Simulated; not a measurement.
# Where the states of TiPd lie

```cif
data_structure
_symmetry_space_group_name_H-M 'P 1'
_symmetry_Int_Tables_number 1
_cell_length_a 3.1800
_cell_length_b 3.1800
_cell_length_c 3.1800
_cell_angle_alpha 90.000
_cell_angle_beta 90.000
_cell_angle_gamma 90.000
_cell_volume 32.16
loop_
_atom_site_label
_atom_site_type_symbol
_atom_site_fract_x
_atom_site_fract_y
_atom_site_fract_z
_atom_site_occupancy
Ti1 Ti 0.50000 0.50000 0.50000 1
Pd1 Pd 0.00000 0.00000 0.00000 1
```

The runs use the primitive cell with vectors (3.180, 0.000, 0.000), (0.000, 3.180, 0.000), (0.000, 0.000, 3.180) Å, to which the k mesh refers.

The cell is COD entry 1523469, as deposited and not checked against the literature; nothing was relaxed.

Spin polarisation is left out, and whether a magnetic state lies lower isn't shown here.

Computed with DFT, PBE, all-electron LAPW, scalar-relativistic.

Settings: a Γ-centred 13×13×13 k mesh, Fermi–Dirac smearing of 0.08 eV, basis error target 0.5 meV/atom, no spin polarisation.

Problem. Which of the resolved shells contributes most within 0.3 eV of the Fermi level?

Solution. Ti 3d, with 75 % of all states there; Pd 4d follows with 14 %.

Problem. Where is the centre of the filled Pd 4d states between -14 eV and the top of the filled states?

Solution. -3.59 eV from the Fermi level.

Problem. Tabulate the density of states.

Solution. States per eV and cell, averaged over 0.4 eV, from -5.8 to 0.0 eV, with energies (bin centres) from the Fermi level; empty bins are left out. The partial columns, the largest 3 alone, are projections on Löwdin-orthogonalised atomic shells (those that the program's projection atoms carry: the occupied ones and, for some elements, an empty d or f shell; other empty shells have no column), summed over atoms of an element. Weights on diffuse s and p shells depend on that basis and aren't pure angular character.
| E (eV) | total | Pd 4d | Ti 3d | Ti 4s |
| --- | --- | --- | --- | --- |
| -5.7 | 0.34 | 0.04 | 0.01 | 0.26 |
| -5.3 | 0.71 | 0.27 | 0.06 | 0.34 |
| -4.9 | 3.11 | 2.08 | 0.43 | 0.47 |
| -4.5 | 3.95 | 3.16 | 0.54 | 0.18 |
| -4.1 | 4.74 | 4.00 | 0.57 | 0.09 |
| -3.7 | 4.85 | 4.17 | 0.57 | 0.04 |
| -3.3 | 4.78 | 4.16 | 0.44 | 0.11 |
| -2.9 | 3.10 | 2.52 | 0.29 | 0.21 |
| -2.5 | 1.33 | 0.80 | 0.24 | 0.22 |
| -2.1 | 0.99 | 0.48 | 0.24 | 0.20 |
| -1.7 | 0.88 | 0.19 | 0.41 | 0.18 |
| -1.3 | 0.63 | 0.16 | 0.30 | 0.07 |
| -0.9 | 0.93 | 0.25 | 0.52 | 0.03 |
| -0.5 | 2.00 | 0.40 | 1.21 | 0.08 |
| -0.1 | 2.91 | 0.44 | 2.09 | 0.10 |

Run time: the run behind this (2 atoms in its input) took 35 s of wall time on one thread of Arm Neoverse V2, with a peak memory of 0.46 GiB. Launch command: `dft run input.yaml --threads 1 --pin off --max-ram 2048MiB --backend cpu --events-out ev --progress --plain --runs-dir out`. The host was shared with other jobs. The program was a development build.
